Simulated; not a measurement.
# Two runs on Zr

The cell is COD entry 9008523, as deposited and not checked against the literature; nothing was relaxed. The listed cell was then made from it by scaling, straining or moving an atom.

First run: DFT, PBEsol, PAW with the program's default frozen-core files, scalar-relativistic.

Command: `dft run input.yaml --threads 1 --pin off --max-ram 2048MiB --backend cpu --events-out ev --progress --plain --runs-dir out` The run took 4.2 s on 1 thread of Arm Neoverse V1, with other jobs on the host, peak memory 0.37 GiB.

```yaml
crystal:
  lattice:
    - [3.1883172162, 0.0, 0.0]
    - [-1.5941586081, 2.7611637045, 0.0]
    - [0.0, 0.0, 5.0774374186]
  atoms:
    - { symbol: Zr, position: [0.3333333333, 0.6666666667, 0.25] }
    - { symbol: Zr, position: [0.6666666667, 0.3333333333, 0.75] }
kpoints:
  mp_grid: { grid: [13, 13, 7] }
scf:
  occupations: { method: fermi_dirac, width: 0.03 }
hamiltonian:
  xc: pbesol
  pseudopotentials: { kind: paw }
output:
  forces: true
  stress: true
  eigenvalues: true
  efg: { contact_densities: true }
```

Result: converged; pressure 0.54 GPa; no gap on the k mesh; 6 SCF iterations.

The input is then changed:

```diff
@@ -12,5 +12,5 @@
   occupations: { method: fermi_dirac, width: 0.03 }
 hamiltonian:
-  xc: pbesol
+  xc: lda
   pseudopotentials: { kind: paw }
 output:
@@ -19,3 +19,10 @@
   eigenvalues: true
   efg: { contact_densities: true }
+  write_density: true
+  write_potential: true
+  elf: true
+  volumetric_format: npy
+accuracy: low
+basis:
+  xc_grid: 3
```

Problem. Predict the outcome of the changed run.

Solution. It converged; pressure -2.47 GPa; no gap on the k mesh; 6 SCF iterations.

The results part of its log:

```
SCF 1 converged in 6 iterations: F = -8154.918147 eV  dr2 = 9.23e-9
  greatest PAW one-centre occupation: 0.998 electrons in one spin orbital (limit 2), on the Zr atom at site 1 (counted from 0), in its partial waves of l = 0
SCF converged after 6 iterations
Free energy (F): -8154.918147 eV
Harris-Foulkes:  -8154.918147 eV  (|F-HF|=6.56e-9)
Internal energy: -8154.910796 eV  (E = F + TS)
E sigma→0 (E₀):  -8154.914471 eV
Entropy (-TS):   -0.007351 eV (-3.676 meV/atom)
Fermi energy:    14.422363 eV
--- Per-component energies (eV) ---
  E_band       = -181.622557
  E_kinetic    = 668.018464
  E_local      = -1225.426692  (includes V_loc(G=0)·N_el)
  E_nonlocal   = 170.009761
  E_hartree    = 377.509197
  E_xc         = -321.020365
  E_vxc        = -381.320291  (∫ρ·V_xc dr)
  E_paw        = -5698.863726  (= ΣΔE_a)
  E_vpaw       = -167.919811  (= ΣTr[D̂ρ^β])
  E_aug_tail   = 0.000047  (compensation charges beyond the density's cutoff)
  E_ewald      = -2125.878283
  E_core_change = 0.740802  (= ΣΔE_core)
  E_smearing   = -0.007351  (= −TS)
  E_closure    = 0.000000  (closes the sum)
  Σ components = -8154.918147   (vs F -8154.918147, Δ=0.00e0)
--- Forces (eV/Å), atoms counted from 1 ---
  atom   1  Zr     0.00000000    -0.00000000     0.00000000
  atom   2  Zr     0.00000000     0.00000000     0.00000000
  max |Σ_I F_I| component: 9.25e-18 eV/Å
--- Stress (GPa, compression-positive) ---
       -2.807473       0.000000       0.000000
        0.000000      -2.807473       0.000000
        0.000000       0.000000      -1.787629
  P = ⅓ Tr σ = -2.4675 GPa (-24.675 kbar)
--- PAW observables at the nuclei: V_zz in 10²¹ V/m², potentials from the cell's mean, atoms counted from 1 ---
  atom   1  Zr V_zz =    +4.705106   η = 0.0000   by run symmetry: allowed
            electrostatic potential = -5929.397425 V   contact ρ = 488394.682408 e/Å³
  atom   2  Zr V_zz =    +4.705106   η = 0.0000   by run symmetry: allowed
            electrostatic potential = -5929.397425 V   contact ρ = 488394.682408 e/Å³
--- Band table (eV; the first three rows and the last of 84) ---
  k-point 0: bands = ["-34.2182", "-34.0323", "-12.8751", "-11.8754", "-11.8754", "-11.7133", "-11.7130", "-11.7130", "8.6905", "11.2551", "15.2432", "15.2432", "15.4106", "15.8146", "15.9745", "15.9745"]
  k-point 1: bands = ["-34.2092", "-34.0416", "-12.8215", "-11.8675", "-11.8675", "-11.7754", "-11.7211", "-11.7211", "8.8700", "11.2546", "15.1511", "15.1511", "15.2738", "15.4723", "15.8394", "15.8394"]
  k-point 2: bands = ["-34.1838", "-34.0679", "-12.6694", "-11.9465", "-11.8452", "-11.8452", "-11.7439", "-11.7439", "9.3733", "11.1645", "14.8123", "14.9293", "15.0440", "15.0440", "15.5406", "15.5406"]
  k-point 83: bands = ["-34.0143", "-34.0103", "-12.6170", "-12.6084", "-12.3623", "-12.2844", "-11.9158", "-11.8975", "12.6158", "12.6959", "13.2864", "13.3009", "14.3774", "14.4933", "16.2679", "16.7476"]
```
